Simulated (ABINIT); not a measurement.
# SrNbO3 (Pm-3m) in ABINIT: single point with LDA

Aim: the single point of SrNbO3 with LDA.

Everything below comes from runs of ABINIT 10.8.3 (patched build). Logs are shortened: lines on timing, memory, paths and dates and some standing lists are left out, and cuts for length are marked. The log counts tension as positive stress, the text compression.

**1. The crystal as given**

The structure is cubic, space group Pm-3m (No. 221). The conventional cell has a = 4.070 Å, b = 4.070 Å, c = 4.070 Å, α = 90.00°, β = 90.00°, γ = 90.00°. Nb (site symmetry m-3m) has 6 O at 2.03 Å as nearest neighbours. Around Sr (site symmetry m-3m) lie 12 O at 2.88 Å. O (site symmetry 4/mmm) has 2 Nb at 2.03 Å as nearest neighbours.

The cell comes from a database or a generator and needn't be the stable form of this composition.

**2. Single point, LDA**

Contents of run.abi:

```
# Pseudopotentials
pp_dirpath "./"
pseudos "Nb.upf, Sr.upf, O.upf"

# Structure
acell 7.6905990524 7.6905990524 7.6905990524
rprim
     1.0000000000     0.0000000000     0.0000000000
     0.0000000000     1.0000000000     0.0000000000
     0.0000000000     0.0000000000     1.0000000000
ntypat 3
znucl 41 38 8
natom 5
typat 1 2 3 3 3
xred
     0.0000000000     0.0000000000     0.0000000000
     0.5000000000     0.5000000000     0.5000000000
     0.5000000000     0.0000000000     0.0000000000
     0.0000000000     0.0000000000     0.5000000000
     0.0000000000     0.5000000000     0.0000000000

# Plane-wave basis
ecut 35.0

# k points
kptopt 1
ngkpt 5 5 5
nshiftk 1
shiftk 0.0 0.0 0.0

# Exchange and correlation
ixc 7

# Bands and occupations
nband 25
occopt 3
tsmear 0.00183747

# SCF cycle
nstep 100
tolvrs 1.0e-10

# Output
iomode 3
prtwf 0
prteig 0
prtebands 0
enunit 1
prtvol 2
prtden 1
prtvha 1
prtvclmb 1
prtpot 1
prtelf 1
```

Potentials or basis: PseudoDojo NC SR LDA v0.4.1 standard.

Started as:

```bash
> abinit run.abi > log 2>&1
```

run.abo:

```text
.Version 10.8.3 of ABINIT
 Symmetries : space group Pm -3 m (#221); Bravais cP (primitive cubic)
================================================================================
 Values of the parameters that define the memory need of the present run
     intxc =       0    ionmov =       0      iscf =       7    lmnmax =       6
     lnmax =       6     mgfft =      45  mpssoang =       3    mqgrid =    3001
     natom =       5  nloc_mem =       1    nspden =       1   nspinor =       1
    nsppol =       1      nsym =      48    n1xccc =    2501    ntypat =       3
    occopt =       3   xclevel =       1
       mpw =        4529          nfft =       91125          nkpt =          10
================================================================================
================================================================================

--------------------------------------------------------------------------------
------------- Echo of variables that govern the present computation ------------
--------------------------------------------------------------------------------
 -outvars: echo values of preprocessed input variables --------
            acell      7.6905990524E+00  7.6905990524E+00  7.6905990524E+00 Bohr
              amu      9.29063800E+01  8.76200000E+01  1.59994000E+01
             ecut      3.50000000E+01 Hartree
           enunit           1
              ixc           7
         kptrlatt        5    0    0      0    5    0      0    0    5
          kptrlen      3.84529953E+01
            natom           5
            nband          25
            ngfft          45      45      45
             nkpt          10
            nstep         100
             nsym          48
           ntypat           3
           occopt           3
        prtebands           0
           prteig           0
           prtelf           1
           prtpot           1
         prtvclmb           1
           prtvha           1
           prtvol           2
            prtwf           0
          spgroup         221
           tolvrs      1.00000000E-10
           tsmear      1.83747000E-03 Hartree
            typat      1  2  3  3  3
           xangst      0.0000000000E+00  0.0000000000E+00  0.0000000000E+00
                       2.0348448770E+00  2.0348448770E+00  2.0348448770E+00
                       2.0348448770E+00  0.0000000000E+00  0.0000000000E+00
                       0.0000000000E+00  0.0000000000E+00  2.0348448770E+00
                       0.0000000000E+00  2.0348448770E+00  0.0000000000E+00
            xcart      0.0000000000E+00  0.0000000000E+00  0.0000000000E+00
                       3.8452995262E+00  3.8452995262E+00  3.8452995262E+00
                       3.8452995262E+00  0.0000000000E+00  0.0000000000E+00
                       0.0000000000E+00  0.0000000000E+00  3.8452995262E+00
                       0.0000000000E+00  3.8452995262E+00  0.0000000000E+00
             xred      0.0000000000E+00  0.0000000000E+00  0.0000000000E+00
                       5.0000000000E-01  5.0000000000E-01  5.0000000000E-01
                       5.0000000000E-01  0.0000000000E+00  0.0000000000E+00
                       0.0000000000E+00  0.0000000000E+00  5.0000000000E-01
                       0.0000000000E+00  5.0000000000E-01  0.0000000000E+00
            znucl       41.00000   38.00000    8.00000

================================================================================

 chkinp: Checking input parameters for consistency.

================================================================================
== DATASET  1 ==================================================================

--- !DatasetInfo
iteration_state: {dtset: 1, }
dimensions: {natom: 5, nkpt: 10, mband: 25, nsppol: 1, nspinor: 1, nspden: 1, mpw: 4529, }
cutoff_energies: {ecut:  35.0, pawecutdg:  -1.0, }
electrons: {nelect:   4.10000000E+01, charge:   0.00000000E+00, occopt:   3.00000000E+00, tsmear:   1.83747000E-03, }
meta: {optdriver: 0, ionmov: 0, optcell: 0, iscf: 7, paral_kgb: 0, }
...

 Exchange-correlation functional for the present dataset will be:
  LDA: Perdew-Wang 92 LSD fit to Ceperley-Alder data - ixc=7
  J.P.Perdew and Y.Wang, PRB 45, 13244 (1992)

 Real(R)+Recip(G) space primitive vectors, cartesian coordinates (Bohr,Bohr^-1):
 R(1)=  7.6905991  0.0000000  0.0000000  G(1)=  0.1300289  0.0000000  0.0000000
 R(2)=  0.0000000  7.6905991  0.0000000  G(2)=  0.0000000  0.1300289  0.0000000
[... 123 lines left out ...]
  1.17E-04
   0.4000  0.0000  0.0000    1  8.77585E-05 kpt; spin; max resid(k); each band:
  1.56E-16 9.33E-18 4.11E-16 3.91E-16 3.91E-16 1.03E-16 1.36E-16 3.51E-16
  3.65E-18 3.64E-18 4.34E-17 3.04E-16 3.22E-16 3.22E-16 7.33E-17 2.71E-16
  2.74E-16 4.54E-17 1.88E-16 1.91E-16 1.38E-15 4.13E-13 4.57E-10 1.03E-05
  8.78E-05
   0.2000  0.2000  0.0000    1  1.78829E-06 kpt; spin; max resid(k); each band:
  1.72E-16 9.68E-18 3.79E-16 3.89E-16 3.95E-16 1.39E-16 1.52E-16 1.05E-16
[... 18 lines left out ...]
   0.4000  0.2000  0.2000    1  1.64926E-04 kpt; spin; max resid(k); each band:
  2.03E-16 7.97E-18 4.04E-16 3.80E-16 3.65E-16 1.87E-16 1.44E-16 2.98E-16
  1.11E-17 9.35E-17 7.58E-17 2.80E-16 3.11E-16 3.40E-16 3.46E-16 5.14E-16
  3.31E-16 1.57E-16 1.53E-16 1.18E-16 1.98E-14 4.55E-12 4.85E-12 5.16E-06
  1.65E-04
   0.4000  0.4000  0.2000    1  5.16909E-05 kpt; spin; max resid(k); each band:
  2.24E-16 4.14E-18 3.92E-16 4.00E-16 3.78E-16 2.10E-16 2.80E-16 2.71E-16
  9.05E-18 1.32E-16 1.23E-16 3.67E-16 3.14E-16 3.24E-16 3.36E-16 3.30E-16
  4.23E-16 1.32E-16 8.56E-17 5.07E-17 2.25E-13 1.76E-13 7.79E-12 2.01E-08
  5.17E-05
   0.4000  0.4000  0.4000    1  4.28751E-05 kpt; spin; max resid(k); each band:
  2.46E-16 1.14E-18 3.90E-16 3.98E-16 3.97E-16 2.92E-16 3.11E-16 3.11E-16
  8.82E-17 8.82E-17 1.17E-16 3.89E-16 4.07E-16 2.89E-16 2.98E-16 3.69E-16
  3.73E-16 9.14E-17 1.09E-16 9.80E-17 1.11E-09 6.11E-13 1.23E-08 6.93E-13
  4.29E-05
 reduced coordinates (array xred) for    5 atoms
       0.000000000000      0.000000000000      0.000000000000
       0.500000000000      0.500000000000      0.500000000000
       0.500000000000      0.000000000000      0.000000000000
       0.000000000000      0.000000000000      0.500000000000
       0.000000000000      0.500000000000      0.000000000000
 rms dE/dt=  0.0000E+00; max dE/dt=  0.0000E+00; dE/dt below (all hartree)
    1       0.000000000000      0.000000000000      0.000000000000
    2       0.000000000000      0.000000000000      0.000000000000
    3       0.000000000000      0.000000000000      0.000000000000
    4       0.000000000000      0.000000000000      0.000000000000
    5       0.000000000000      0.000000000000      0.000000000000

 cartesian coordinates (angstrom) at end:
    1      0.00000000000000     0.00000000000000     0.00000000000000
    2      2.03484487698068     2.03484487698068     2.03484487698068
    3      2.03484487698068     0.00000000000000     0.00000000000000
    4      0.00000000000000     0.00000000000000     2.03484487698068
    5      0.00000000000000     2.03484487698068     0.00000000000000

 cartesian forces (hartree/bohr) at end:
    1     -0.00000000000000    -0.00000000000000    -0.00000000000000
    2     -0.00000000000000    -0.00000000000000    -0.00000000000000
    3     -0.00000000000000    -0.00000000000000    -0.00000000000000
    4     -0.00000000000000    -0.00000000000000    -0.00000000000000
    5     -0.00000000000000    -0.00000000000000    -0.00000000000000
 frms,max,avg= 0.0000000E+00 0.0000000E+00   0.000E+00  0.000E+00  0.000E+00 h/b

 cartesian forces (eV/Angstrom) at end:
    1     -0.00000000000000    -0.00000000000000    -0.00000000000000
    2     -0.00000000000000    -0.00000000000000    -0.00000000000000
    3     -0.00000000000000    -0.00000000000000    -0.00000000000000
    4     -0.00000000000000    -0.00000000000000    -0.00000000000000
    5     -0.00000000000000    -0.00000000000000    -0.00000000000000
 frms,max,avg= 0.0000000E+00 0.0000000E+00   0.000E+00  0.000E+00  0.000E+00 e/A
 length scales=  7.690599052400  7.690599052400  7.690599052400 bohr
              =  4.069689753961  4.069689753961  4.069689753961 angstroms
 Fermi (or HOMO) energy (eV) =   9.97791   Average Vxc (eV)= -11.69271
 Eigenvalues (   eV  ) for nkpt=  10  k points:
 kpt#   1, nband= 25, wtk=  0.00800, kpt=  0.0000  0.0000  0.0000 (reduced coord)
 -46.49508  -26.23385  -22.72723  -22.72723  -22.72723  -10.03439   -9.46984   -9.46984
  -8.22522   -8.22522   -8.22522    4.39010    4.39010    4.39010    5.47431    5.47431
   5.47431    6.09618    6.09618    6.09618    8.85721    8.85721    8.85721   11.49956
  11.71989
 kpt#   2, nband= 25, wtk=  0.04800, kpt=  0.2000  0.0000  0.0000 (reduced coord)
 -46.49437  -26.23057  -22.77297  -22.72592  -22.72592  -10.09342   -9.45990   -9.28183
  -8.21684   -8.21684   -8.02765    3.74353    4.32069    4.32069    5.02930    5.02930
   5.11743    5.21521    5.97606    5.97606    8.94699    9.77880    9.77880   12.16140
  12.31626
 kpt#   3, nband= 25, wtk=  0.04800, kpt=  0.4000  0.0000  0.0000 (reduced coord)
 -46.49323  -26.22530  -22.84459  -22.72309  -22.72309  -10.28097   -9.44370   -8.76574
  -8.20323   -8.20323   -7.77181    2.40370    4.22752    4.22752    4.34269    4.45924
   4.45924    4.85355    5.88873    5.88873    9.10596   11.15670   11.15670   12.89254
  13.14417
 kpt#   4, nband= 25, wtk=  0.09600, kpt=  0.2000  0.2000  0.0000 (reduced coord)
 -46.49367  -26.22673  -22.77309  -22.77063  -22.72411  -10.01891   -9.35282   -9.31532
[... 18 lines left out ...]
 kpt#   8, nband= 25, wtk=  0.19200, kpt=  0.4000  0.2000  0.2000 (reduced coord)
 -46.49182  -26.21609  -22.84432  -22.76895  -22.76833   -9.85305   -9.20106   -9.02231
  -8.25491   -7.96119   -7.84579    2.39130    2.98787    3.44548    3.66895    3.86216
   4.45171    5.51410    5.58374    5.85104   10.49562   11.38548   11.40316   13.72931
  13.93159
 kpt#   9, nband= 25, wtk=  0.19200, kpt=  0.4000  0.4000  0.2000 (reduced coord)
 -46.49069  -26.20888  -22.84370  -22.84317  -22.76597   -9.49444   -9.10609   -9.01351
  -8.26431   -7.94092   -7.86648    2.32938    2.44840    2.56206    3.35875    3.42035
   4.14743    5.65196    5.71625    6.34766   11.48817   11.51245   12.07138   13.61584
  14.20862
 kpt#  10, nband= 25, wtk=  0.06400, kpt=  0.4000  0.4000  0.4000 (reduced coord)
 -46.48956  -26.20254  -22.84052  -22.84021  -22.84021   -9.04109   -8.82037   -8.82037
  -8.28326   -8.28326   -8.09219    2.33939    2.33939    2.63773    2.82902    2.95236
   2.95236    6.29314    6.29314    6.42231   12.09092   12.21365   12.21365   13.47712
  13.49000
 Total charge density [el/Bohr^3]
)     Maximum=    9.3341E-01  at reduced coord.    0.5556    0.9778    0.9778
)Next maximum=    9.3341E-01  at reduced coord.    0.4444    0.9778    0.9778
)     Minimum=    4.1579E-03  at reduced coord.    0.4889    0.4889    0.0000
)Next minimum=    4.1579E-03  at reduced coord.    0.5111    0.4889    0.0000
   Integrated=    4.1000E+01

--- !EnergyTerms
iteration_state     : {dtset: 1, }
comment             : Components of total free energy in Hartree
kinetic             :  6.02396288189531E+01
hartree             :  2.81092449353742E+01
xc                  : -3.37472115305879E+01
Ewald energy        : -1.07832511586683E+02
psp_core            :  4.20622422255418E+00
local_psp           : -1.02518369804745E+02
non_local_psp       :  5.10452874519941E+00
internal            : -1.46438466199934E+02
'-kT*entropy'       : -7.37591581483199E-04
total_energy        : -1.46439203791516E+02
total_energy_eV     : -3.98481373592486E+03
band_energy         : -1.10189090515973E+01
...

 Cartesian components of stress tensor (hartree/bohr^3)
  sigma(1 1)=  4.30026978E-04  sigma(3 2)=  0.00000000E+00
  sigma(2 2)=  4.30026978E-04  sigma(3 1)=  0.00000000E+00
  sigma(3 3)=  4.30026978E-04  sigma(2 1)=  0.00000000E+00

-Cartesian components of stress tensor (GPa)         [Pressure= -1.2652E+01 GPa]
- sigma(1 1)=  1.26518305E+01  sigma(3 2)=  0.00000000E+00
- sigma(2 2)=  1.26518305E+01  sigma(3 1)=  0.00000000E+00
- sigma(3 3)=  1.26518305E+01  sigma(2 1)=  0.00000000E+00

== END DATASET(S) ==============================================================
================================================================================

 -outvars: echo values of variables after computation  --------
            acell      7.6905990524E+00  7.6905990524E+00  7.6905990524E+00 Bohr
           etotal     -1.4643920379E+02
            fcart     -0.0000000000E+00 -0.0000000000E+00 -0.0000000000E+00
                      -0.0000000000E+00 -0.0000000000E+00 -0.0000000000E+00
                      -0.0000000000E+00 -0.0000000000E+00 -0.0000000000E+00
                      -0.0000000000E+00 -0.0000000000E+00 -0.0000000000E+00
                      -0.0000000000E+00 -0.0000000000E+00 -0.0000000000E+00
           strten      4.3002697833E-04  4.3002697833E-04  4.3002697833E-04
                       0.0000000000E+00  0.0000000000E+00  0.0000000000E+00
           xangst      0.0000000000E+00  0.0000000000E+00  0.0000000000E+00
                       2.0348448770E+00  2.0348448770E+00  2.0348448770E+00
                       2.0348448770E+00  0.0000000000E+00  0.0000000000E+00
                       0.0000000000E+00  0.0000000000E+00  2.0348448770E+00
                       0.0000000000E+00  2.0348448770E+00  0.0000000000E+00
             xred      0.0000000000E+00  0.0000000000E+00  0.0000000000E+00
                       5.0000000000E-01  5.0000000000E-01  5.0000000000E-01
                       5.0000000000E-01  0.0000000000E+00  0.0000000000E+00
                       0.0000000000E+00  0.0000000000E+00  5.0000000000E-01
                       0.0000000000E+00  5.0000000000E-01  0.0000000000E+00
 Calculation completed.
```

It took 44 s on 1 thread of Arm Neoverse V2, shared host; peak memory 0.08 GiB.

What came out:

| Property | Result |
| --- | --- |
| Free energy | -3984.8137 eV |
| Band gap on the k mesh | none (metal or under the smearing width) |
| Valence electrons inside the program's atomic spheres | Nb 9.32; Sr 6.73; O 6.23 |

Levels at points of the mesh, in eV from the Fermi level:
| k point | band 17 | band 18 | band 19 | band 20 | band 21 | band 22 | band 23 | band 24 |
| --- | --- | --- | --- | --- | --- | --- | --- | --- |
| (0.00, 0.00, 0.00) | -4.50 | -3.88 | -3.88 | -3.88 | -1.12 | -1.12 | -1.12 | 1.52 |

Caveat: the cutoff is too short for stress, so the log's stress isn't used; an odd number of electrons without spin polarisation forces a metal; a magnetic or distorted state may lie lower.
